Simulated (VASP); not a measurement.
A run of VASP 6.6.1 is set up as follows.

INCAR

```
SYSTEM = ZnO
PREC = Normal
ENCUT = 450
EDIFF = 1E-7
ISMEAR = 0
SIGMA = 0.01
LREAL = Auto
LASPH = .True.
NELM = 80
ALGO = Fast
ISIF = 2
LWAVE = .False.
LCHARG = .False.
GGA = PE
NBANDS = 246
ICORELEVEL = 1
KPAR = 4
NCORE = 2
```

KPOINTS

```
regular mesh
0
Monkhorst
  2 2 2
  0 0 0
```

POSCAR

```
ZnO
1.0
    3.2865000000     -5.6923860000      5.3003900000
    3.2865020000      5.6923860000      5.3003900000
   -6.5730020000      0.0000000000      5.3003900000
Zn O
24 24
Direct
    0.4999421700      0.3332756700      0.6666091700
    0.8332755000      0.6666090000      0.9999425000
    0.1666088300      0.4999423300      0.8332758300
    0.6666088300      0.4999423300      0.3332758300
    0.9999421700      0.3332756700      0.1666091700
    0.3332755000      0.6666090000      0.4999425000
    0.6666088300      0.9999423300      0.8332758300
    0.9999421700      0.8332756700      0.6666091700
    0.3332755000      0.1666090000      0.9999425000
    0.4999421700      0.8332756700      0.1666091700
    0.8332755000      0.1666090000      0.4999425000
    0.1666088300      0.9999423300      0.3332758300
    0.8332758300      0.4999423300      0.6666088300
    0.1666091700      0.8332756700      0.9999421700
    0.4999425000      0.6666090000      0.8332755000
    0.9999425000      0.6666090000      0.3332755000
    0.3332758300      0.4999423300      0.1666088300
    0.6666091700      0.8332756700      0.4999421700
    0.9999425000      0.1666090000      0.8332755000
    0.3332758300      0.9999423300      0.6666088300
    0.6666091700      0.3332756700      0.9999421700
    0.8332758300      0.9999423300      0.1666088300
    0.1666091700      0.3332756700      0.4999421700
    0.4999425000      0.1666090000      0.3332755000
    0.6263945000      0.2930610000      0.4597275000
    0.9597278300      0.6263943300      0.7930608300
    0.2930611700      0.4597276700      0.6263941700
    0.7930611700      0.4597276700      0.1263941700
    0.1263945000      0.2930610000      0.9597275000
    0.4597278300      0.6263943300      0.2930608300
    0.7930611700      0.9597276700      0.6263941700
    0.1263945000      0.7930610000      0.4597275000
    0.4597278300      0.1263943300      0.7930608300
    0.6263945000      0.7930610000      0.9597275000
    0.9597278300      0.1263943300      0.2930608300
    0.2930611700      0.9597276700      0.1263941700
    0.6263941700      0.4597276700      0.7930611700
    0.9597275000      0.7930610000      0.1263945000
    0.2930608300      0.6263943300      0.9597278300
    0.7930608300      0.6263943300      0.4597278300
    0.1263941700      0.4597276700      0.2930611700
    0.4597275000      0.7930610000      0.6263945000
    0.7930608300      0.1263943300      0.9597278300
    0.1263941700      0.9597276700      0.7930611700
    0.4597275000      0.2930610000      0.1263945000
    0.6263941700      0.9597276700      0.2930611700
    0.9597275000      0.2930610000      0.6263945000
    0.2930608300      0.1263943300      0.4597278300
```

Potentials or basis: VASP PAW PBE potentials, release 64 (Zn, O).

Command:

```sh
$ cat potpaw_PBE.64/Zn/POTCAR potpaw_PBE.64/O/POTCAR > POTCAR
$ mpirun -np 8 vasp_std > vasp.out
```

(1) Predict the largest force.

Results:

(1) 0.007 eV/Å.

Timing: the PBE single point behind this (48 atoms in its input) took 89 s on 8 MPI ranks of Intel Xeon Platinum 8488C (Sapphire Rapids). The host was shared with other jobs, which can slow a run.
